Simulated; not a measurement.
TlFeS2 (I-4m2); total moment held at 0.42 μB.

```
Tl Fe S
1.0
    -1.84784    1.84784    6.25339
     1.84784   -1.84784    6.25339
     1.84784    1.84784   -6.25339
Tl Fe S
1 1 2
Cartesian
  0.0000 0.0000 0.0000
  0.0000 1.8478 3.1267
  0.0000 0.0000 8.3201
  0.0000 0.0000 4.1867
```

Geometry: a structure from the Materials Project; nothing is relaxed.

Functional, mesh and filling: PBE, 13×13×13 k mesh, Fermi–Dirac smearing of 0.1 eV. PAW means the program on its default frozen-core files. Site moments are integrated in spheres about the atoms. Start moments (μB): Fe2 0.42.

Iteration by iteration:

```json
{"iteration": "1", "Harris–Foulkes energy less the last (meV)": "-770.406", "density residual (eV)": "4.4e+00", "M (μB)": "0.4200", "∫|m| (μB)": "0.4260"}
{"iteration": "2", "Harris–Foulkes energy less the last (meV)": "-460.360", "density residual (eV)": "3.2e+00", "M (μB)": "0.4200", "∫|m| (μB)": "0.4341"}
{"iteration": "3", "Harris–Foulkes energy less the last (meV)": "-217.356", "density residual (eV)": "6.5e-01", "M (μB)": "0.4200", "∫|m| (μB)": "0.4337"}
{"iteration": "4", "Harris–Foulkes energy less the last (meV)": "-79.890", "density residual (eV)": "2.6e-01", "M (μB)": "0.4200", "∫|m| (μB)": "0.4393"}
{"iteration": "5", "Harris–Foulkes energy less the last (meV)": "-2.851", "density residual (eV)": "3.0e-02", "M (μB)": "0.4200", "∫|m| (μB)": "0.4500"}
{"iteration": "6", "Harris–Foulkes energy less the last (meV)": "-0.171", "density residual (eV)": "5.0e-03", "M (μB)": "0.4200", "∫|m| (μB)": "0.4515"}
{"iteration": "7", "Harris–Foulkes energy less the last (meV)": "0.053", "density residual (eV)": "5.2e-04", "M (μB)": "0.4200", "∫|m| (μB)": "0.4519"}
{"iteration": "8", "Harris–Foulkes energy less the last (meV)": "-0.004", "density residual (eV)": "1.4e-04", "M (μB)": "0.4200", "∫|m| (μB)": "0.4517"}
{"iteration": "9", "Harris–Foulkes energy less the last (meV)": "-0.005", "density residual (eV)": "2.5e-05", "M (μB)": "0.4200", "∫|m| (μB)": "0.4514"}
{"iteration": "10", "Harris–Foulkes energy less the last (meV)": "0.000", "density residual (eV)": "2.8e-06", "M (μB)": "0.4200", "∫|m| (μB)": "0.4513"}
{"iteration": "11", "Harris–Foulkes energy less the last (meV)": "0.000", "density residual (eV)": "1.6e-06", "M (μB)": "0.4200", "∫|m| (μB)": "0.4513"}
{"iteration": "12", "Harris–Foulkes energy less the last (meV)": "0.000", "density residual (eV)": "5.8e-07", "M (μB)": "0.4200", "∫|m| (μB)": "0.4513"}
{"iteration": "13", "Harris–Foulkes energy less the last (meV)": "0.000", "density residual (eV)": "1.3e-07", "M (μB)": "0.4200", "∫|m| (μB)": "0.4513"}
{"iteration": "14", "Harris–Foulkes energy less the last (meV)": "0.000", "density residual (eV)": "6.1e-10", "M (μB)": "0.4200", "∫|m| (μB)": "0.4513"}
```

Site moments (μB): Tl1 0.00, Fe2 0.34, S3 0.01, S4 0.01. Cell moment 0.42 μB.

The runs typed with the search for lower states off end where their start leads. Spin–orbit coupling is left out although heavy atoms are present. None of this fixes the real material's magnetic order: only patterns that fit the cell were computed, at zero temperature, with a functional that can overstate moments.

The run behind this (4 atoms in its input) needed 49 s (wall time) on 2 threads of Arm Neoverse V2, with a peak memory of 0.83 GiB. Launch command: `dft run input.yaml --threads 2 --pin off --max-ram 6144MiB --backend cpu --events-out ev --progress --plain --runs-dir out`. The host was shared with other jobs. The program was a development build.
